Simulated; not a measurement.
# TaAl3: further runs on the relaxed cell

An exercise on one series of results from a longer session: the logs are not shown, and one member is left open.

Program: an electronic-structure code. Level of theory: DFT PBEsol, scalar-relativistic, plane waves, PAW. These are calculated values, not measurements.

1 further run of the same task is left out (set aside as unsound or not needed).

**The structure to begin with**

The structure is tetragonal, space group I4/mmm (No. 139). The conventional cell has a = 3.829 Å, b = 3.829 Å, c = 8.503 Å, α = 90.00°, β = 90.00°, γ = 90.00°. Ta (site symmetry 4/mmm) is surrounded by 12 Al at 2.71 to 2.86 Å. Al (site symmetry 4/mmm) has 4 Ta at 2.71 Å and 8 Al at 2.86 Å in its first shell of neighbours. Al (site symmetry -4m2) is surrounded by 8 Al at 2.71 to 2.86 Å and 4 Ta at 2.86 Å.

Coordinates:

```xyz
4
Lattice="-1.9146 1.9146 4.2515 1.9146 -1.9146 4.2515 1.9146 1.9146 -4.2515" Properties=species:S:1:pos:R:3 pbc="T T T"
Ta    0.0000    0.0000    4.2515
Al    0.0000    0.0000    0.0000
Al    0.0000    1.9146    2.1257
Al    1.9146    0.0000    2.1257
```

This cell was relaxed beforehand with the same method: volume 15.58 Å³/atom, gap on the mesh none (metal).

Set-up of the first run:

Contents of input.yaml:

```yaml
crystal:
  lattice:
    - [-1.9145595446, 1.9145595446, 4.2514889278]
    - [1.9145595446, -1.9145595446, 4.2514889278]
    - [1.9145595446, 1.9145595446, -4.2514889278]
  atoms:
    - { symbol: Ta, position: [0.5, 0.5, 0.0] }
    - { symbol: Al, position: [0.0, 0.0, 0.0] }
    - { symbol: Al, position: [0.75, 0.25, 0.5] }
    - { symbol: Al, position: [0.25, 0.75, 0.5] }
basis:
  ecutwfc: 420
kpoints:
  mp_grid: { grid: [16, 16, 16] }
  band_path:
    path:
      - [[0.0, 0.0, 0.0], [0.0, 0.0, 0.5], [0.25, 0.25, 0.25], [0.0, 0.5, 0.0], [0.0, 0.0, 0.0], [0.5, 0.5, -0.5], [0.30069856, 0.69930144, -0.30069856]]
      - [[-0.30069856, 0.30069856, 0.30069856], [0.0, 0.0, 0.0]]
      - [[0.0, 0.0, 0.5], [-0.10139713, 0.10139713, 0.5]]
      - [[0.5, 0.5, -0.10139713], [0.5, 0.5, -0.5]]
    npoints: 14
hamiltonian:
  xc: pbesol
scf:
  occupations: { method: gaussian, width: 0.1 }
  n_extra_bands: 10
output:
  forces: true
  stress: true
  eigenvalues: true
  populations: true
  dos: { projected: true, de: 0.02, nscf_kmesh: { grid: [24, 24, 24] } }
  bader: true
  write_density: true
  write_potential: true
  elf: true
  volumetric_format: npy
```

On the command line:

```
$ dft run input.yaml --threads 1 --pin off --max-ram 2560MiB --backend cpu --events-out ev --progress --plain --runs-dir out
```

Among the steps run: Electronic structure at the relaxed geometry; The cell scaled to 0.97 of its volume; Point at V/V0 = 1.03; The cell scaled to 0.94 of its volume; Point at V/V0 = 1.06.

One of the session's tables, all rows but one given; the rest of the session is left out.

It belongs to the step «Equation of state». 

```
volume (Å³/atom)  energy above the lowest point (meV/atom)  pressure (GPa)
          14.649                                      26.7            9.69
          15.116                                       6.3            4.46
          15.584                                       0.0           -0.03
          16.052                                         ?               ?
          16.519                                      22.2           -7.20
```

Q: Estimate the row for volume (Å³/atom) = 16.052 from the others.

Worked estimate for «energy above the lowest point (meV/atom)». A straight line through the neighbours (15.584, 0.0) and (16.519, 22.2) gives 0.0 + (22.2 − 0.0) × (16.052 − 15.584) / (16.519 − 15.584) = 11.1; a parabola fitted to 3 rows on both sides gives 5.3.

**Answer.** energy above the lowest point (meV/atom): 5.9; pressure (GPa): -3.89. In «energy above the lowest point (meV/atom)» the line misses by +5.2 and the parabola by -0.6.

Wall-clock times with 4 atoms in the input, where recorded: PBEsol fixed-volume relaxation (4 runs), 43 to 94 s each; PBEsol cell relaxation, 95 s; PBEsol single point, 2.5 min. They ran on one thread of Arm Neoverse V1. This isn't a like-for-like benchmark. The hosts were shared, and the program was a development build.
